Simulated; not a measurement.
**Notes on Cr2B**

```
Cr B
1.0
    -2.57423    2.57423    2.14279
     2.57423   -2.57423    2.14279
     2.57423    2.57423   -2.14279
Cr B
4 2
Direct
  0.66700 0.16700 0.83400
  0.16700 0.33300 0.50000
  0.33300 0.83300 0.16600
  0.83300 0.66700 0.50000
  0.25000 0.25000 0.00000
  0.75000 0.75000 0.00000
```

Method: PBE, no spin polarisation; PAW, plane waves to 420 eV, 10×10×10 Γ-centred mesh, gaussian occupations (width 0.1431 eV), atoms fixed.

- At the Fermi level: It is a metal, with about 5.5 states/eV a cell as the mean within 0.25 eV of the Fermi level, mostly Cr d (93 %).
- Formation energy: -0.38 eV an atom against the elements' usual phases (free molecules for gases, crystals otherwise, with no correction for O₂ or N₂), so it is bound against them; other compounds may still compete. Relaxing would lower it.
- Contacts: B–B at 2.14 Å: least valence density 0.45 e/Å³ and ELF 0.59 there. Cr–B at 2.20 Å: least valence density 0.46 e/Å³ and ELF 0.35 there. Cr–Cr at 2.43 Å: least valence density 0.43 e/Å³ and ELF 0.36 there. Both are smooth PAW fields, read partly inside the augmentation spheres.
- Forces: The largest is on Cr2 (and as large on other atoms): 0.09 eV/Å, components (0.06, -0.06, 0.00). It makes 106° with the line to a nearest neighbour, B5 at 2.20 Å.
- Stress: The pressure is -2.1 GPa (compression positive), so with the atoms held at these fractions the cell would first shrink.
- Charges: Bader charges in e: Cr +0.51, B -1.02. In the mean Cr gives up most and B takes most.

Origin: a database entry at a rescaled volume. Caveats: no spin polarisation, so a magnetic state may lie lower.

The run behind this (6 atoms in its input) took 62 s of wall time on one thread (processor not recorded). The program was a development build.
